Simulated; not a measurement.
Computed with DFT PBE, scalar-relativistic, plane waves, PAW.

Plane waves to 420 eV, a k mesh through Γ of 9×9×4 on the computed 6-atom cell and Gaussian smearing (0.10 eV); no spin polarisation.

```yaml
crystal:
  lattice:
    - [4.52900, 0.00000, 0.00000]
    - [-2.26450, 3.92223, 0.00000]
    - [0.00000, 0.00000, 8.29100]
  atoms:
    - { symbol: Sr, position: [0.00000, 0.00000, 0.00000] }
    - { symbol: Sr, position: [0.00000, 0.00000, 0.50000] }
    - { symbol: Ag, position: [0.33333, 0.66667, 0.75000] }
    - { symbol: Ag, position: [0.69979, 0.33333, 0.25000] }
    - { symbol: As, position: [0.33333, 0.66667, 0.25000] }
    - { symbol: As, position: [0.66667, 0.33333, 0.75000] }
```

**Question.** Is this geometry at equilibrium? Which atom feels the largest force?

**Answer.** It isn't. Atom 4 (Ag) feels (-0.88, -0.16, 0.00) eV/Å, 0.891 eV/Å in size.

**Question.** Give all forces and the stress.

**Answer.**
```tsv
atom	Fx	Fy	Fz
Sr1	0.097	-0.013	-0.026
Sr2	0.097	-0.013	0.026
Ag3	0.005	-0.001	0.000
Ag4	-0.876	-0.161	0.000
As5	0.684	0.188	0.000
As6	-0.007	0.001	0.000
```
Stress (GPa, compression positive):
```
2.44 0.58 0.00
0.58 2.14 0.00
0.00 0.00 1.90
```

Run time: the PBE single point behind this (6 atoms in its input) needed 71 s of wall time on one thread (processor not recorded). The program was a development build.
